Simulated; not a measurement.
Runs of the program on CuPt. It takes space group R-3m (No. 166, trigonal). The conventional cell has a = 2.725 Å, b = 2.725 Å, c = 12.733 Å, α = 90.00°, β = 90.00°, γ = 120.00°. Pt (site symmetry -3m) is surrounded by 6 Cu at 2.64 Å and 6 Pt at 2.72 Å. Around Cu (site symmetry -3m) lie 6 Pt at 2.64 Å and 6 Cu at 2.72 Å. The cell comes from a database or a generator and needn't be the stable form of this composition.

```csv
task,level,potentials or basis,cutoff (eV),basis error allowed,pressure (GPa)
band structure,PBEsol,"all-electron LAPW, non-relativistic",287,0.001 eV/atom,(a)
band structure,LDA,"all-electron LAPW, scalar-relativistic",288,0.001 eV/atom,-9.6
single point,PBEsol,"all-electron LAPW, scalar-relativistic",288,0.001 eV/atom,-3.9
band structure,PBEsol,all-electron PAW datasets made for the crystal,300,-,-3.9
```

Alike in all rows: no spin polarisation; cell as given; k mesh 11 × 11 × 11; smearing fermi-dirac 0.05 eV.

Task: Estimate the missing entries.

Result: (a) 17.1.

Caveats: relativity is left out, which matters for the heavier elements (some runs).

Not every run made on this cell is shown here.

Wall times with 2 atoms in the input: PBEsol band structure (2 runs), 23 to 63 s each on one thread of Arm Neoverse V2; LDA band structure, 62 s on one thread of Intel Xeon at 2.7 GHz; PBEsol single point, 65 s on one thread of Arm Neoverse V1. The times give a sense of scale, and aren't a controlled comparison. The hosts were shared, and the program was a development build.
